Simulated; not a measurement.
## Convergence test, SrC2

These are results of DFT PBE, scalar-relativistic, plane waves, PAW, not measurements.

```
CELL_PARAMETERS angstrom
-2.05715 2.05715 3.38300
2.05715 -2.05715 3.38300
2.05715 2.05715 -3.38300
ATOMIC_POSITIONS crystal
Sr 0.00000 0.00000 0.00000
C 0.41200 0.41200 0.00000
C 0.58800 0.58800 0.00000
```

| Item | Value |
| --- | --- |
| Γ-centred k-mesh | 10×10×10 |
| occupation rule | Gaussian smearing, 0.02 eV |
| spin treatment | unpolarised |
| valence charge of the PAW sets | Sr 10, C 4 |

The atoms stay fixed while the plane-wave cutoff is varied. ΔE is the energy extrapolated to zero smearing, less that of the reference run (600 eV). The cell isn't necessarily relaxed at this level. Pressure is positive in compression and holds a correction for the finite cutoff (Pulay stress).

Problem. One run gave ΔE = 1086 meV/atom and P = 7.58 GPa. Which plane-wave cutoff did it use, of 200, 250, 300, 350, 420, 500?

Solution. 200 eV. All runs:

```csv
cutoff (eV),ΔE (meV/atom),P (GPa),largest change of a force component (eV/Å),gap on mesh (eV),plane waves at Γ
200,1086,7.58,0.400,1.778,371
250,351,6.98,0.167,1.850,517
300,101,7.38,0.186,1.898,681
350,23.4,7.13,0.066,1.918,847
420,2.18,7.05,0.008,1.922,1143
500,0.22,7.04,0.002,1.923,1461
600,0.00,7.04,0.000,1.922,1905
```

5 further runs of this set didn't finish or converge.

Run times: 7 timed runs behind this (PBE single point; inputs of 3 atoms) needed 1.1 to 3 s of wall time each (median 1.9 s), on 2 threads (processor not recorded). The program was a development build.
